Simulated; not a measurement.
**Ti (hcp): from the first guess to the electronic structure**

Aim: bring Ti (hcp) to zero pressure, then compute its bands, density of states and charges. Whether the element takes this structure at low temperature is a separate question.

Method: DFT LDA, scalar-relativistic, plane waves, PAW.

**What was measured.**

“Impact of oxygen ordering on titanium lattice parameters”, 2024, arxiv:2402.07147 reports, for a bulk crystal of Ti at 298 K: lattice constant a 2.9536 ± 0.0001 Å; lattice constant c 4.685 ± 0.0001 Å.

The runs below are set against these values where they give the same quantity.

### 1 The system as given

Symmetry: P6_3/mmc, No. 194, hexagonal system. The conventional cell has a = 2.950 Å, b = 2.950 Å, c = 4.685 Å, α = 90.00°, β = 90.00°, γ = 120.00°. Ti (site symmetry -6m2) has 12 Ti at 2.90 to 2.95 Å as nearest neighbours.

As a file:

```
Ti
1.0
     2.95000    0.00000    0.00000
    -1.47500    2.55477    0.00000
     0.00000    0.00000    4.68460
Ti
2
Direct
  0.33333 0.66667 0.75000
  0.66667 0.33333 0.25000
```

### 2 Full relaxation

The input, input.yaml:

```yaml
crystal:
  lattice:
    - [2.95, 0.0, 0.0]
    - [-1.475, 2.5547749412, 0.0]
    - [0.0, 0.0, 4.6846]
  atoms:
    - { symbol: Ti, position: [0.3333333333, 0.6666666667, 0.75] }
    - { symbol: Ti, position: [0.6666666667, 0.3333333333, 0.25] }
basis:
  ecutwfc: 420
  ecutrho_ratio: 4
kpoints:
  mp_grid: { grid: [16, 16, 10] }
hamiltonian:
  xc: lda
scf:
  occupations: { method: gaussian, width: 0.05 }
output:
  forces: true
  stress: true
  eigenvalues: true
relax:
  f_tol: 0.01
  max_steps: 60
  cell: { stress_tol: 0.15 }
```

The log of the run:

```text
Warning: RAYON_NUM_THREADS=4 ignored (pool sized by the plan → 4); use --threads N
Engine: dft, x86_64-unknown-linux-gnu
Pseudopotentials: kind: paw
Pseudopotential: Ti, paw, valence charge 12, recommended cutoff 420 eV (normal), Ti.paw
Functional definition: SPW92
  exchange = slater_x
  correlation = pw_c
Crystal: 2 atoms, lattice volume = 35.306 Å³
Basis set: ecut = 420 eV, 687 PW (Γ)
Bands: 16, of which v1, the nominal top of the filled ones, is band 12 counted from 1 (11 counted from 0)
Symmetry: 24 space group operations
Space group: P63/mmc (ITA 194), of the structure as read, at distance tolerance 3.3e-5 Å
k-points: 180 of 2560
Non-local potential: Ti, projectors of the file, l = 0: 3, l = 1: 2, l = 2: 3, l = 3: 1
PAW form: soft (Blöchl's): semilocal exchange-correlation on the pseudo side does not see the compensation charge
PAW frozen core: Ti, regenerated for the run's functional, and the local potential with it (the file was generated under x = pbe(κ = 0.804, μ = 0.2195149727645171), c = pbe(β = 0.06672455060314922))
PAW one-centre angular grid: Ti, 590 points (default); XC on 64 Gauss nodes
Initial density: superposition of atomic densities (neutral atoms: chi_scale 0, normalization atom), corrected by the library's trained network
Initial wavefunctions: pseudopotential atomic-orbital guess
Functional: x = slater, c = lda
SCF iter   1: F=—  HF=-4900.502235 eV  |F-HF|=—  |Δ(HF+E_count)|=         —  Δρ=6.81e-3  dr2=6.98e-3  ethr=1.77e-3  ⟨swp⟩=4.2  Hψ=11799  notcnv=0
preconditioner: auto → none  [metal: Δε(μ)=0.013 eV  Ē_g=2.759 eV  σ=0.050 eV  W_gap=0.15  n_scr=8 (ndim 8)  ℏωp=17.7 eV  f_vac=0.000  D(μ)=2.21/eV (n_scr^D=22)  sad-step TF]
SCF iter   2: F=—  HF=-4900.500520 eV  |F-HF|=—  |Δ(HF+E_count)|=   1.71e-3  Δρ=3.22e-3  dr2=1.43e-3  ethr=2.91e-5  ⟨swp⟩=2.3  Hψ=5308  notcnv=0  defer=19
SCF iter   3: F=—  HF=-4900.500494 eV  |F-HF|=—  |Δ(HF+E_count)|=   2.63e-5  Δρ=4.77e-4  dr2=2.92e-5  ethr=5.94e-6  ⟨swp⟩=2.6  Hψ=4755  notcnv=0  defer=19
SCF iter   4: F=—  HF=-4900.500503 eV  |F-HF|=—  |Δ(HF+E_count)|=   9.02e-6  Δρ=7.12e-5  dr2=1.60e-6  ethr=1.22e-7  ⟨swp⟩=2.1  Hψ=3699  notcnv=0  defer=19
iter 5 did not close the SCF: its close was put off for the readings that it lacked (scf_convergence_deferred on its scf_iter line)
SCF iter   5: F=-4900.500503 eV  HF=-4900.500503 eV  |F-HF|=1.69e-8  |Δ(HF+E_count)|=   4.83e-7  Δρ=6.50e-6  dr2=8.34e-9  ethr=6.66e-9  ⟨swp⟩=3.0  Hψ=5128  notcnv=0  defer=19
SCF iter   6: F=-4900.500503 eV  HF=-4900.500503 eV  |F-HF|=9.00e-11  |Δ(HF+E_count)|=   1.79e-8  Δρ=8.77e-7  dr2=1.95e-10  ethr=3.48e-11  ⟨swp⟩=2.1  Hψ=8893  notcnv=0
SCF 1 converged in 6 iterations: F = -4900.500503 eV  dr2 = 1.95e-10
relax step   1: F+E_penalty+E_count = -4900.50050264 eV  Δ(F+E_penalty+E_count) = +0.000e0 eV  max|allowed force component| = 2.035e-16 eV/Å  Δτ_max = 0.0000 Å  P = -9.957 GPa  Ω = 35.306 Å³  (6 SCF iters, dr2 threshold 1.00e-7 eV, accepted)
Crystal: 2 atoms, lattice volume = 30.419 Å³
Basis set: ecut = 420 eV, 603 PW (Γ)
Initial density: handed on by an earlier stage of this run
Initial wavefunctions: those handed on with the density
iter 1 solved again at ethr=3.59e-5 eV; its pass at ethr=3.10e-3 eV (dr2=8.61e-3 eV) is discarded
SCF iter   1: F=—  HF=-4900.563357 eV  |F-HF|=—  |Δ(HF+E_count)|=         —  Δρ=5.60e-3  dr2=8.92e-3  ethr=3.59e-5  ⟨swp⟩=1.0  Hψ=19650  notcnv=0
preconditioner: auto → none  [metal: Δε(μ)=0.036 eV  Ē_g=3.148 eV  σ=0.050 eV  W_gap=0.39  n_scr=8 (ndim 8)  ℏωp=19.0 eV  f_vac=0.000  D(μ)=1.34/eV (n_scr^D=10)]
SCF iter   2: F=—  HF=-4900.562474 eV  |F-HF|=—  |Δ(HF+E_count)|=   8.83e-4  Δρ=1.96e-3  dr2=4.42e-4  ethr=3.59e-5  ⟨swp⟩=2.9  Hψ=5493  notcnv=0
SCF iter   3: F=—  HF=-4900.563115 eV  |F-HF|=—  |Δ(HF+E_count)|=   6.41e-4  Δρ=5.65e-4  dr2=3.59e-5  ethr=1.84e-6  ⟨swp⟩=2.0  Hψ=4265  notcnv=0
SCF iter   4: F=—  HF=-4900.563237 eV  |F-HF|=—  |Δ(HF+E_count)|=   1.23e-4  Δρ=6.61e-5  dr2=1.24e-6  ethr=1.50e-7  ⟨swp⟩=2.0  Hψ=3570  notcnv=0
iter 5 did not close the SCF: its close was put off for the readings that it lacked (scf_convergence_deferred on its scf_iter line)
SCF iter   5: F=-4900.563237 eV  HF=-4900.563237 eV  |F-HF|=8.17e-9  |Δ(HF+E_count)|=   1.12e-7  Δρ=7.35e-6  dr2=9.34e-9  ethr=5.19e-9  ⟨swp⟩=2.0  Hψ=3503  notcnv=0
SCF iter   6: F=-4900.563237 eV  HF=-4900.563237 eV  |F-HF|=8.19e-11  |Δ(HF+E_count)|=   4.73e-9  Δρ=7.26e-7  dr2=4.09e-11  ethr=3.89e-11  ⟨swp⟩=1.2  Hψ=8664  notcnv=0
SCF 2 converged in 6 iterations: F = -4900.563237 eV  dr2 = 4.09e-11
relax step   2: F+E_penalty+E_count = -4900.56323737 eV  Δ(F+E_penalty+E_count) = -6.273e-2 eV  max|allowed force component| = 3.886e-16 eV/Å  Δτ_max = 0.0000 Å  P = +7.963 GPa  Ω = 30.419 Å³  energy of the carried Pulay correction = +1.113e-3 eV  (6 SCF iters, dr2 threshold 2.00e-7 eV, accepted)
Crystal: 2 atoms, lattice volume = 32.414 Å³
Basis set: ecut = 420 eV, 627 PW (Γ)
iter 1 solved again at ethr=6.30e-6 eV; its pass at ethr=3.10e-3 eV (dr2=1.51e-3 eV) is discarded
SCF iter   1: F=—  HF=-4900.604296 eV  |F-HF|=—  |Δ(HF+E_count)|=         —  Δρ=2.25e-3  dr2=1.57e-3  ethr=6.30e-6  ⟨swp⟩=1.1  Hψ=19255  notcnv=0
preconditioner: auto → none  [metal: Δε(μ)=0.006 eV  Ē_g=2.946 eV  σ=0.050 eV  W_gap=0.07  n_scr=8 (ndim 8)  ℏωp=18.4 eV  f_vac=0.000  D(μ)=1.58/eV (n_scr^D=22)]
SCF iter   2: F=—  HF=-4900.604261 eV  |F-HF|=—  |Δ(HF+E_count)|=   3.51e-5  Δρ=8.58e-4  dr2=9.13e-5  ethr=6.30e-6  ⟨swp⟩=2.2  Hψ=3842  notcnv=0
SCF iter   3: F=—  HF=-4900.604402 eV  |F-HF|=—  |Δ(HF+E_count)|=   1.41e-4  Δρ=2.43e-4  dr2=7.40e-6  ethr=3.81e-7  ⟨swp⟩=2.1  Hψ=3645  notcnv=0
iter 4 did not close the SCF: its close was put off for the readings that it lacked (scf_convergence_deferred on its scf_iter line)
SCF iter   4: F=-4900.604427 eV  HF=-4900.604427 eV  |F-HF|=7.11e-8  |Δ(HF+E_count)|=   2.52e-5  Δρ=2.45e-5  dr2=1.84e-7  ethr=3.09e-8  ⟨swp⟩=2.0  Hψ=3572  notcnv=0
iter 5 did not close the SCF: its close was put off for the readings that it lacked (scf_convergence_deferred on its scf_iter line)
SCF iter   5: F=-4900.604427 eV  HF=-4900.604427 eV  |F-HF|=1.38e-9  |Δ(HF+E_count)|=   3.34e-8  Δρ=2.98e-6  dr2=1.66e-9  ethr=7.67e-10  ⟨swp⟩=2.0  Hψ=3492  notcnv=0
SCF iter   6: F=-4900.604427 eV  HF=-4900.604427 eV  |F-HF|=7.28e-12  |Δ(HF+E_count)|=  6.89e-10  Δρ=3.19e-7  dr2=6.24e-12  ethr=6.92e-12  ⟨swp⟩=1.1  Hψ=8660  notcnv=0
SCF 3 converged in 6 iterations: F = -4900.604427 eV  dr2 = 6.24e-12
relax step   3: F+E_penalty+E_count = -4900.60442722 eV  Δ(F+E_penalty+E_count) = -4.119e-2 eV  max|allowed force component| = 4.626e-16 eV/Å  Δτ_max = 0.0000 Å  P = -0.866 GPa  Ω = 32.414 Å³  energy of the carried Pulay correction = +6.385e-4 eV  (6 SCF iters, dr2 threshold 2.00e-7 eV, accepted)
Crystal: 2 atoms, lattice volume = 32.209 Å³
Basis set: ecut = 420 eV, 615 PW (Γ)
iter 1 solved again at ethr=4.98e-8 eV; its pass at ethr=3.10e-3 eV (dr2=1.20e-5 eV) is discarded
SCF iter   1: F=—  HF=-4900.605100 eV  |F-HF|=—  |Δ(HF+E_count)|=         —  Δρ=2.48e-4  dr2=1.93e-5  ethr=4.98e-8  ⟨swp⟩=2.0  Hψ=19189  notcnv=0
preconditioner: auto → none  [metal: Δε(μ)=0.028 eV  Ē_g=2.975 eV  σ=0.050 eV  W_gap=0.29  n_scr=8 (ndim 8)  ℏωp=18.5 eV  f_vac=0.000  D(μ)=1.56/eV (n_scr^D=22)]
SCF iter   2: F=—  HF=-4900.605098 eV  |F-HF|=—  |Δ(HF+E_count)|=   2.12e-6  Δρ=8.90e-5  dr2=1.00e-6  ethr=4.98e-8  ⟨swp⟩=3.0  Hψ=5128  notcnv=0
SCF iter   3: F=—  HF=-4900.605099 eV  |F-HF|=—  |Δ(HF+E_count)|=   1.18e-6  Δρ=2.70e-5  dr2=9.39e-8  ethr=4.18e-9  ⟨swp⟩=2.1  Hψ=3602  notcnv=0
iter 4 did not close the SCF: its close was put off for the readings that it lacked (scf_convergence_deferred on its scf_iter line)
SCF iter   4: F=-4900.605099 eV  HF=-4900.605099 eV  |F-HF|=6.46e-10  |Δ(HF+E_count)|=   2.63e-7  Δρ=2.93e-6  dr2=2.63e-9  ethr=3.91e-10  ⟨swp⟩=2.0  Hψ=3554  notcnv=0
iter 5 did not close the SCF: its close was put off for the readings that it lacked (scf_convergence_deferred on its scf_iter line)
SCF iter   5: F=-4900.605099 eV  HF=-4900.605099 eV  |F-HF|=4.55e-12  |Δ(HF+E_count)|=  9.19e-11  Δρ=1.76e-7  dr2=5.02e-12  ethr=1.09e-11  ⟨swp⟩=2.0  Hψ=3505  notcnv=0
SCF iter   6: F=-4900.605099 eV  HF=-4900.605099 eV  |F-HF|=9.09e-13  |Δ(HF+E_count)|=  9.09e-13  Δρ=2.82e-8  dr2=8.85e-14  ethr=1.00e-12  ⟨swp⟩=1.0  Hψ=6541  notcnv=0
SCF 4 converged in 6 iterations: F = -4900.605099 eV  dr2 = 8.85e-14
relax step   4: F+E_penalty+E_count = -4900.60509901 eV  Δ(F+E_penalty+E_count) = -6.718e-4 eV  max|allowed force component| = 1.480e-16 eV/Å  Δτ_max = 0.0000 Å  P = -0.064 GPa  Ω = 32.209 Å³  energy of the carried Pulay correction = +6.858e-4 eV  (6 SCF iters, dr2 threshold 2.00e-7 eV, accepted)
Initial wavefunctions: pseudopotential atomic-orbital guess (no wavefunctions were taken with the density)
iter 1 solved again at ethr=8.88e-10 eV; its pass at ethr=3.10e-3 eV (dr2=2.13e-7 eV) is discarded
SCF iter   1: F=—  HF=-4900.604743 eV  |F-HF|=—  |Δ(HF+E_count)|=         —  Δρ=5.36e-5  dr2=9.30e-8  ethr=8.88e-10  ⟨swp⟩=3.0  Hψ=20560  notcnv=0
preconditioner: auto → none  [metal: Δε(μ)=0.029 eV  Ē_g=2.974 eV  σ=0.050 eV  W_gap=0.30  n_scr=8 (ndim 8)  ℏωp=18.5 eV  f_vac=0.000  D(μ)=1.55/eV (n_scr^D=22)]
SCF iter   2: F=—  HF=-4900.604743 eV  |F-HF|=—  |Δ(HF+E_count)|=   2.12e-7  Δρ=2.92e-5  dr2=5.42e-8  ethr=3.88e-10  ⟨swp⟩=2.0  Hψ=5028  notcnv=0
SCF iter   3: F=—  HF=-4900.604743 eV  |F-HF|=—  |Δ(HF+E_count)|=   8.78e-8  Δρ=6.42e-6  dr2=1.20e-8  ethr=2.26e-10  ⟨swp⟩=2.0  Hψ=3582  notcnv=0
iter 4 did not close the SCF: its close was put off for the readings that it lacked (scf_convergence_deferred on its scf_iter line)
SCF iter   4: F=-4900.604743 eV  HF=-4900.604743 eV  |F-HF|=3.64e-12  |Δ(HF+E_count)|=   4.81e-9  Δρ=4.54e-7  dr2=2.33e-11  ethr=5.01e-11  ⟨swp⟩=2.1  Hψ=4541  notcnv=0
iter 5 did not close the SCF: its close was put off for the readings that it lacked (scf_convergence_deferred on its scf_iter line)
SCF iter   5: F=-4900.604743 eV  HF=-4900.604743 eV  |F-HF|=0.00e0  |Δ(HF+E_count)|=  1.82e-12  Δρ=2.64e-8  dr2=7.07e-14  ethr=1.00e-12  ⟨swp⟩=1.0  Hψ=2880  notcnv=0
SCF iter   6: F=-4900.604743 eV  HF=-4900.604743 eV  |F-HF|=1.82e-12  |Δ(HF+E_count)|=  1.82e-12  Δρ=2.93e-9  dr2=1.23e-15  ethr=1.00e-12  ⟨swp⟩=1.0  Hψ=6484  notcnv=0
SCF 5 converged in 6 iterations: F = -4900.604743 eV  dr2 = 1.23e-15
relax step   5: F+E_penalty+E_count = -4900.60474320 eV  Δ(F+E_penalty+E_count) = +3.558e-4 eV  max|allowed force component| = 1.388e-16 eV/Å  Δτ_max = 0.0000 Å  P = -0.089 GPa  Ω = 32.209 Å³  stress off target by 1.71e-1 GPa  SCF on the basis re-selected at this cell (its energy is not comparable with the rows above)  (6 SCF iters)
basis re-selected at this cell: Δ(F+E_penalty+E_count) = +3.558e-4 eV, ΔP = -0.026 GPa vs the last step (what re-selecting the basis moved, of the pressure what is left beyond the Pulay correction that the steps carried, after the strain that the cell walked since its last selection, with what the two solves' SCF thresholds leave and, on support functions, any second-order correction that the steps lacked; it is no measure of the basis error at this ecutwfc). This SCF's stress stands 1.71e-1 GPa from its target on what of the cell is left free (relax.cell.stress_tol is 1.50e-1 GPa) and its largest allowed force component is 1.39e-16 eV/Å (relax.f_tol is 1.00e-2 eV/Å): not within both, so this SCF does not close the relaxation
Crystal: 2 atoms, lattice volume = 32.185 Å³
iter 1 solved again at ethr=1.22e-9 eV; its pass at ethr=3.10e-3 eV (dr2=2.92e-7 eV) is discarded
SCF iter   1: F=—  HF=-4900.604761 eV  |F-HF|=—  |Δ(HF+E_count)|=         —  Δρ=3.98e-5  dr2=4.01e-7  ethr=1.22e-9  ⟨swp⟩=2.1  Hψ=18855  notcnv=0
preconditioner: auto → none  [metal: Δε(μ)=0.028 eV  Ē_g=2.976 eV  σ=0.050 eV  W_gap=0.29  n_scr=8 (ndim 8)  ℏωp=18.5 eV  f_vac=0.000  D(μ)=1.55/eV (n_scr^D=22)]
iter 2 did not close the SCF: its close was put off for the readings that it lacked (scf_convergence_deferred on its scf_iter line)
SCF iter   2: F=-4900.604761 eV  HF=-4900.604761 eV  |F-HF|=1.19e-8  |Δ(HF+E_count)|=   6.70e-8  Δρ=1.58e-5  dr2=2.95e-8  ethr=1.22e-9  ⟨swp⟩=3.0  Hψ=5071  notcnv=0
iter 3 did not close the SCF: its close was put off for the readings that it lacked (scf_convergence_deferred on its scf_iter line)
SCF iter   3: F=-4900.604761 eV  HF=-4900.604761 eV  |F-HF|=2.04e-9  |Δ(HF+E_count)|=   1.27e-8  Δρ=4.09e-6  dr2=1.94e-9  ethr=1.23e-10  ⟨swp⟩=2.4  Hψ=3880  notcnv=0
iter 4 did not close the SCF: its close was put off for the readings that it lacked (scf_convergence_deferred on its scf_iter line)
SCF iter   4: F=-4900.604761 eV  HF=-4900.604761 eV  |F-HF|=2.18e-11  |Δ(HF+E_count)|=   2.49e-9  Δρ=4.55e-7  dr2=4.58e-11  ethr=8.08e-12  ⟨swp⟩=2.0  Hψ=3523  notcnv=0
iter 5 did not close the SCF: its close was put off for the readings that it lacked (scf_convergence_deferred on its scf_iter line)
SCF iter   5: F=-4900.604761 eV  HF=-4900.604761 eV  |F-HF|=1.82e-12  |Δ(HF+E_count)|=  2.82e-11  Δρ=4.24e-8  dr2=4.16e-13  ethr=1.00e-12  ⟨swp⟩=1.0  Hψ=2881  notcnv=0
SCF iter   6: F=-4900.604761 eV  HF=-4900.604761 eV  |F-HF|=0.00e0  |Δ(HF+E_count)|=  9.09e-13  Δρ=6.04e-9  dr2=4.49e-15  ethr=1.00e-12  ⟨swp⟩=1.0  Hψ=6490  notcnv=0
SCF 6 converged in 6 iterations: F = -4900.604761 eV  dr2 = 4.49e-15
relax step   6: F+E_penalty+E_count = -4900.60476127 eV  Δ(F+E_penalty+E_count) = -1.806e-5 eV  max|allowed force component| = 7.216e-16 eV/Å  Δτ_max = 0.0000 Å  P = +0.006 GPa  Ω = 32.185 Å³  energy of the carried Pulay correction = +5.033e-6 eV  (6 SCF iters, dr2 threshold 7.35e-8 eV, accepted)
iter 1 solved again at ethr=5.91e-10 eV; its pass at ethr=3.10e-3 eV (dr2=1.42e-7 eV) is discarded
SCF iter   1: F=—  HF=-4900.604757 eV  |F-HF|=—  |Δ(HF+E_count)|=         —  Δρ=7.99e-7  dr2=2.37e-11  ethr=5.91e-10  ⟨swp⟩=3.0  Hψ=20711  notcnv=0
iter 2 did not close the SCF: its close was put off for the readings that it lacked (scf_convergence_deferred on its scf_iter line)
SCF iter   2: F=-4900.604757 eV  HF=-4900.604757 eV  |F-HF|=1.27e-11  |Δ(HF+E_count)|=  1.91e-10  Δρ=4.07e-7  dr2=9.16e-12  ethr=1.00e-12  ⟨swp⟩=2.5  Hψ=4607  notcnv=0
iter 3 did not close the SCF: its close was put off for the readings that it lacked (scf_convergence_deferred on its scf_iter line)
SCF iter   3: F=-4900.604757 eV  HF=-4900.604757 eV  |F-HF|=2.73e-12  |Δ(HF+E_count)|=  1.18e-11  Δρ=7.42e-8  dr2=1.55e-12  ethr=1.00e-12  ⟨swp⟩=1.0  Hψ=2880  notcnv=0
iter 4 did not close the SCF: its close was put off for the readings that it lacked (scf_convergence_deferred on its scf_iter line)
SCF iter   4: F=-4900.604757 eV  HF=-4900.604757 eV  |F-HF|=1.82e-12  |Δ(HF+E_count)|=  9.09e-13  Δρ=7.12e-9  dr2=4.79e-15  ethr=1.00e-12  ⟨swp⟩=1.0  Hψ=2880  notcnv=0
iter 5 did not close the SCF: its close was put off for the readings that it lacked (scf_convergence_deferred on its scf_iter line)
SCF iter   5: F=-4900.604757 eV  HF=-4900.604757 eV  |F-HF|=0.00e0  |Δ(HF+E_count)|=  1.82e-12  Δρ=1.03e-9  dr2=2.12e-16  ethr=1.00e-12  ⟨swp⟩=1.0  Hψ=2880  notcnv=0
SCF iter   6: F=-4900.604757 eV  HF=-4900.604757 eV  |F-HF|=9.09e-13  |Δ(HF+E_count)|=  9.09e-13  Δρ=3.39e-10  dr2=2.09e-17  ethr=1.00e-12  ⟨swp⟩=1.0  Hψ=6480  notcnv=0
SCF 7 converged in 6 iterations: F = -4900.604757 eV  dr2 = 2.09e-17
relax step   7: F+E_penalty+E_count = -4900.60475691 eV  Δ(F+E_penalty+E_count) = +4.357e-6 eV  max|allowed force component| = 6.476e-16 eV/Å  Δτ_max = 0.0000 Å  P = +0.006 GPa  Ω = 32.185 Å³  stress off target by 2.54e-2 GPa  SCF on the basis re-selected at this cell (its energy is not comparable with the rows above)  (6 SCF iters)
basis re-selected at this cell: Δ(F+E_penalty+E_count) = +4.357e-6 eV, ΔP = -0.000 GPa vs the last step (what re-selecting the basis moved, of the pressure what is left beyond the Pulay correction that the steps carried, after the strain that the cell walked since its last selection, with what the two solves' SCF thresholds leave and, on support functions, any second-order correction that the steps lacked; it is no measure of the basis error at this ecutwfc). This SCF's stress stands 2.54e-2 GPa from its target on what of the cell is left free (relax.cell.stress_tol is 1.50e-1 GPa) and its largest allowed force component is 6.48e-16 eV/Å (relax.f_tol is 1.00e-2 eV/Å): within both
SCF converged after 6 iterations
Free energy (F): -4900.604757 eV
Harris-Foulkes:  -4900.604757 eV  (|F-HF|=9.09e-13)
Internal energy: -4900.602815 eV  (E = F + TS)
E sigma→0 (E₀):  -4900.603786 eV
Entropy (-TS):   -0.001942 eV (-0.971 meV/atom)
Fermi energy:    14.315910 eV
--- Per-component energies (eV) ---
  E_band       = -285.466826
  E_kinetic    = 548.328947
  E_local      = -1549.469685  (includes V_loc(G=0)·N_el)
  E_nonlocal   = 24.472161
  E_hartree    = 640.052349
  E_xc         = -194.357145
  E_vxc        = -244.635865  (∫ρ·V_xc dr)
  E_paw        = -1998.545058  (= ΣΔE_a)
  E_vpaw       = -344.267287  (= ΣTr[D̂ρ^β])
  E_aug_tail   = 0.000204  (compensation charges beyond the density's cutoff)
  E_ewald      = -2371.736489
  E_core_change = 0.651901  (= ΣΔE_core)
  E_smearing   = -0.001942  (= −TS)
  E_closure    = 0.000000  (closes the sum)
  Σ components = -4900.604757   (vs F -4900.604757, Δ=0.00e0)
--- Forces (eV/Å), atoms counted from 1 ---
  atom   1  Ti     0.00000000    -0.00000000    -0.00000000
  atom   2  Ti     0.00000000     0.00000000     0.00000000
  max |Σ_I F_I| component: 3.70e-17 eV/Å
--- Stress (GPa, compression-positive) ---
        0.021776       0.000000      -0.000000
        0.000000       0.021776       0.000000
       -0.000000       0.000000      -0.025447
  P = ⅓ Tr σ = 0.0060 GPa (0.060 kbar)
--- Band table (eV; the first three rows and the last of 180) ---
  k-point 0: bands = ["-41.8221", "-41.6255", "-18.8404", "-18.0032", "-18.0032", "-17.9068", "-17.8726", "-17.8726", "8.0312", "11.4360", "15.0886", "15.0886", "15.2294", "15.3964", "15.6479", "15.6479"]
  k-point 1: bands = ["-41.8174", "-41.6304", "-18.8186", "-18.0001", "-18.0001", "-17.9308", "-17.8758", "-17.8758", "8.1224", "11.4104", "15.0403", "15.0403", "15.1777", "15.2217", "15.5951", "15.5951"]
  k-point 2: bands = ["-41.8036", "-41.6446", "-18.7551", "-18.0001", "-17.9909", "-17.9909", "-17.8852", "-17.8852", "8.3898", "11.3030", "14.8271", "14.9539", "14.9539", "15.0317", "15.4579", "15.4579"]
  k-point 179: bands = ["-41.6084", "-41.6084", "-18.6049", "-18.6049", "-18.3536", "-18.3536", "-18.0343", "-18.0343", "12.7813", "12.7813", "13.2859", "13.2859", "14.1465", "14.1465", "16.0784", "16.0784"]
--- Relaxed structure (5 steps of the walk, 5 accepted, 2 SCFs on fresh bases) ---
  F+E_penalty+E_count = -4900.60475691 eV   max|allowed force component| = 6.476e-16 eV/Å   (the final SCF, on the basis selected at the relaxed cell)
  cell:  # Å, volume = 32.1853 Å³
    - [2.8629259344419262, 0.0, 0.0]
    - [-1.4314629672209631, 2.4793665883800107, 0.0]
    - [0.0, 0.0, 4.534264483924674]
  atoms:
    - { symbol: Ti, position: [0.3333333333333334, 0.6666666666666669, 0.7500000000000001] }
    - { symbol: Ti, position: [0.6666666666666667, 0.3333333333333334, 0.25000000000000006] }
```

It took 10 s on 4 threads of an x86-64 CPU, shared host; peak memory 0.46 GiB.

How the relaxation went:

```csv
step,energy from step 1 (meV/atom),largest force component (eV/Å),pressure (GPa),volume (Å³/atom)
1,0.0,0.000,-9.96,17.653
2,-31.4,0.000,7.96,15.209
3,-52.0,0.000,-0.87,16.207
4,-52.3,0.000,-0.06,16.104
5,-52.1,0.000,-0.09,16.104
6,-52.1,0.000,0.01,16.093
7,-52.1,0.000,0.01,16.093
```

Step 1 is the start. Step 5 repeats a cell on a basis chosen anew, so the energy can jump there without a move. Step 7 repeats the geometry before it on a plane-wave basis chosen anew for the final cell, which leaves the energy as it was. The run keeps the 24 symmetry operations that it found, so it can't reach a distortion that breaks them.

Result: volume 16.093 Å³/atom, pressure 0.01 GPa, a metal on this mesh.

[end of part 1 of 2]
